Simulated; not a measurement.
The same calculation of LiAg, space group I4_1/amd as a Python script and as an input file (the DFT code, driven from Python).

The cells in order, each with its output:

**Cell 1**
```python
import warnings

import dft as az
from ase import Atoms
from ase.neighborlist import neighbor_list
import numpy as np

OCCUPATIONS = 'Marzari-Vanderbilt'
FUNCTIONAL = 'pbesol'
N_STEPS = 12
TEMPERATURE_K = 100

warnings.simplefilter('ignore', az.DeckWarning)
```

**Cell 2**
```python
liag = (
    az.Lattice.from_parameters(4.65627, 4.65627, 6.0532, alpha=90, beta=90, gamma=90)
    .space_group(141, hermann_mauguin='I41/amd', origin_choice=1)
    .atom('Li', (0.5, 0.0, 0.25))
    .atom('Ag', (0.0, 0.5, 0.25))
    .primitive()
)
```

**Cell 3**
```python
# a small cell and a short run: a test of the set-up, no statistics
base = (
    liag.supercell(2, 1, 1).calculation()
    .basis(47 * az.Ry)
    .initial_density(normalization='cell')
    .mixing('broyden')
    .occupations(OCCUPATIONS)
    .functional(FUNCTIONAL)
    .kpoints(2)
    .md(az.Ensemble.NVT_NOSE_HOOVER, timestep=1.0, steps=N_STEPS, temperature=TEMPERATURE_K, thermostat_time=20, initial_velocities='maxwell_boltzmann', seed=986)
)
steps = []


def follow(event):
    if event['event'] != 'md_step':
        return
    row = event['data']
    steps.append(row)
    print(f't = {row["time_fs"]:6.1f} fs  E_pot = {row["lagrangian_ev"]:.4f} eV  E_kin = {row["e_kin_ev"]:.4f} eV  T = {row["temperature_k"]:7.1f} K')
```

**Cell 4**
```python
result = base.session().plan(threads=1).execute(on_event=follow)
report = result.report
```
Output:
```text
t =    0.0 fs  E_pot = -30903.3136 eV  E_kin = 0.0905 eV  T =   100.0 K
t =    1.0 fs  E_pot = -30903.3131 eV  E_kin = 0.0900 eV  T =    99.4 K
t =    2.0 fs  E_pot = -30903.3122 eV  E_kin = 0.0891 eV  T =    98.5 K
t =    3.0 fs  E_pot = -30903.3111 eV  E_kin = 0.0880 eV  T =    97.2 K
t =    4.0 fs  E_pot = -30903.3096 eV  E_kin = 0.0865 eV  T =    95.6 K
t =    5.0 fs  E_pot = -30903.3078 eV  E_kin = 0.0848 eV  T =    93.7 K
t =    6.0 fs  E_pot = -30903.3058 eV  E_kin = 0.0829 eV  T =    91.6 K
t =    7.0 fs  E_pot = -30903.3036 eV  E_kin = 0.0807 eV  T =    89.2 K
t =    8.0 fs  E_pot = -30903.3011 eV  E_kin = 0.0784 eV  T =    86.7 K
t =    9.0 fs  E_pot = -30903.2985 eV  E_kin = 0.0760 eV  T =    84.0 K
t =   10.0 fs  E_pot = -30903.2957 eV  E_kin = 0.0734 eV  T =    81.2 K
t =   11.0 fs  E_pot = -30903.2928 eV  E_kin = 0.0708 eV  T =    78.3 K
t =   12.0 fs  E_pot = -30903.2898 eV  E_kin = 0.0683 eV  T =    75.4 K
```

**Cell 5**
```python
report['n_electrons']
```
Output:
```text
88.0
```

**Cell 6**
```python
[(site.symbol, site.position_frac.round(4).tolist()) for site in result.lattice.sites]
```
Output:
```text
[(<Element.LI: 'Li'>, [0.1357, 0.7661, 0.5224]), (<Element.LI: 'Li'>, [0.2437, 0.4951, -0.0118]),
 (<Element.AG: 'Ag'>, [0.3752, 0.2497, 0.4973]), (<Element.AG: 'Ag'>, [-0.0014, 1.0, 0.0018]),
 (<Element.LI: 'Li'>, [0.6186, 0.7485, 0.4816]), (<Element.LI: 'Li'>, [0.7486, 0.4866, -0.0187]),
 (<Element.AG: 'Ag'>, [0.8751, 0.2521, 0.5018]), (<Element.AG: 'Ag'>, [0.5014, 0.9984, 0.0007])]
```

**Cell 7**
```python
sorted(key for key in report if key.endswith('_ev'))
```
Output:
```text
['energy_sigma0_ev', 'entropy_ts_ev', 'fermi_energy_ev', 'free_energy_ev', 'gap_by_band_count_ev',
 'harris_foulkes_ev', 'internal_energy_ev', 'lagrangian_above_aufbau_ev', 'lagrangian_ev',
 'lagrangian_sigma0_ev']
```

**Cell 8**
```python
temperature = np.array([s['temperature_k'] for s in steps])
print(f'mean temperature of the second half {temperature[len(steps) // 2 :].mean():.1f} K')
```
Output:
```text
mean temperature of the second half 83.8 K
```

**Cell 9**
```python
print('last positions (A) and velocities (A/fs)')
for site, xyz, vel in zip(result.lattice.sites, steps[-1]['positions_ang'], steps[-1]['velocities_ang_fs']):
    print(f'{site.symbol:2s}', ' '.join(f'{v:8.4f}' for v in xyz), ' ', ' '.join(f'{v:9.5f}' for v in vel))
```
Output:
```text
last positions (A) and velocities (A/fs)
Li   2.3677   0.0645   1.5591     0.00284   0.00427   0.00308
Li  -0.0096  -0.0453   3.0095    -0.00047  -0.00320  -0.00119
Ag  -0.0078   2.3235   1.5218    -0.00066  -0.00029   0.00077
Ag   2.3391  -2.3305   3.0124     0.00092  -0.00030  -0.00126
Li  -0.0166   2.2591   4.5522    -0.00163  -0.00534   0.00063
Li  -2.3962   2.3092   6.0605    -0.00488  -0.00096   0.00105
Ag  -2.3193   4.6558   4.5414     0.00071   0.00006   0.00020
Ag  -0.0084   0.0118   6.0544    -0.00071   0.00087   0.00005
```

**Cell 10**
```python
kept = np.array([s['conserved_ev'] for s in steps], float)
print(f'conserved energy drifts by {1000 * (kept[-1] - kept[0]) / len(result.lattice.sites):+.3f} meV/atom')
```
Output:
```text
conserved energy drifts by +0.002 meV/atom
```

**Cell 11**
```python
symbols = [site.symbol for site in result.lattice.sites]
pairs = np.concatenate([neighbor_list('d', Atoms(symbols, positions=s['positions_ang'], cell=result.lattice.cell_ang, pbc=True), 4.5) for s in steps[len(steps) // 2 :]])
counts, edges = np.histogram(pairs, bins=np.arange(0.5, 4.51, 0.25))
for low, count in zip(edges, counts / (len(symbols) * len(steps[len(steps) // 2 :]))):
    print(f'{low:4.2f}-{low + 0.25:4.2f} A  {count:6.2f} neighbours an atom')
```
Output:
```text
0.50-0.75 A    0.00 neighbours an atom
0.75-1.00 A    0.00 neighbours an atom
1.00-1.25 A    0.00 neighbours an atom
1.25-1.50 A    0.00 neighbours an atom
1.50-1.75 A    0.00 neighbours an atom
1.75-2.00 A    0.00 neighbours an atom
2.00-2.25 A    0.00 neighbours an atom
2.25-2.50 A    0.00 neighbours an atom
2.50-2.75 A    1.68 neighbours an atom
2.75-3.00 A    6.46 neighbours an atom
3.00-3.25 A    2.46 neighbours an atom
3.25-3.50 A    3.39 neighbours an atom
3.50-3.75 A    0.00 neighbours an atom
3.75-4.00 A    0.00 neighbours an atom
4.00-4.25 A    0.00 neighbours an atom
4.25-4.50 A    7.21 neighbours an atom
```

`input.yaml`:
```yaml
crystal:
  lattice:
    a: 4.65627
    b: 4.65627
    c: 6.0532
    alpha: 90.0
    beta: 90.0
    gamma: 90.0
  space_group: 141
  setting:
    hermann_mauguin: I41/amd
    origin_choice: 1
  atoms:
    - { symbol: Li, position: [0.5, 0.0, 0.25] }
    - { symbol: Ag, position: [0.0, 0.5, 0.25] }
  reduce_to_primitive: true
  supercell: [2, 1, 1]
basis:
  ecutwfc: 639.467576780718
kpoints:
  mp_grid:
    grid: [2, 2, 2]
hamiltonian:
  xc: pbesol
scf:
  mixing:
    algorithm: broyden
  occupations:
    method: cold
  initial_density:
    normalization: cell
md:
  timestep: 1.0
  n_steps: 12
  ensemble: nvt_nose_hoover
  temperature: 100.0
  nose_hoover:
    tau: 20.0
  initial_velocities: maxwell_boltzmann
  seed: 986
```

Reading the output:
- The settings weren't tested for convergence.
- The conserved energy holds the terms of thermostat and barostat.
- The mesh is modest for a metal, so energies can be off by several to tens of meV an atom and pressures by half a GPa or more; differences at equal mesh fare better.
- A gap by band count of zero or less means overlapping bands, a metal.
- The structure comes from a database of computed cells and needn't be a stable or known phase.
- Levels are Kohn-Sham eigenvalues on this mesh, without spin-orbit coupling.
- A small cell, a coarse mesh and a very short run: it shows the set-up and gives no equilibrium averages.
- It ran for 15 s on 1 thread of AMD EPYC 9R45 (Zen 5), with other jobs on the host, peak memory 0.64 GiB.

(Lines on the test bed's own set-up are left out of the output.)
